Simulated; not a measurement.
BaS$_{2}$, a database entry at a rescaled volume

```yaml
crystal:
  lattice:
    - [0.00000, 4.72217, 0.00000]
    - [4.63592, -2.36109, 0.00000]
    - [-0.37525, 2.36109, -7.88981]
  atoms:
    - { symbol: Ba, position: [0.14460, 0.75000, 0.75000] }
    - { symbol: Ba, position: [0.85540, 0.25000, 0.25000] }
    - { symbol: S, position: [0.51480, 0.30000, 0.97940] }
    - { symbol: S, position: [0.19420, 0.20000, 0.52060] }
    - { symbol: S, position: [0.48520, 0.70000, 0.02060] }
    - { symbol: S, position: [0.80580, 0.80000, 0.47940] }
```

The numbers come from plane-wave PAW DFT: PBE, no spin polarisation, 420 eV, 6×6×6 Γ-centred k points, fermi-dirac occupations (width 0.0332 eV). Nothing was relaxed.

(1) Is the cell too large or too small?

(2) Which orbitals make up the band edges?

(3) Give the Bader charges.

(4) Is there a gap, and of what kind?

Origin: a database entry at a rescaled volume.

## Answers

(1) The pressure is 1.7 GPa (compression positive), so with the atoms held at these fractions the cell would first expand.

(2) Within 0.7 eV of the edges, the states project mainly on S p (92 %) below the gap and on S p (72 %) and S s (12 %) above it.

(3) Bader charges in e: Ba +1.44, S -0.72. In the mean Ba gives up most and S takes most.

(4) The gap is 1.59 eV, indirect (the least direct gap found is 1.62 eV). A semilocal functional usually gives too small a gap.

The run behind this (6 atoms in its input) needed 80 s on one thread (processor not recorded). The program was a development build.
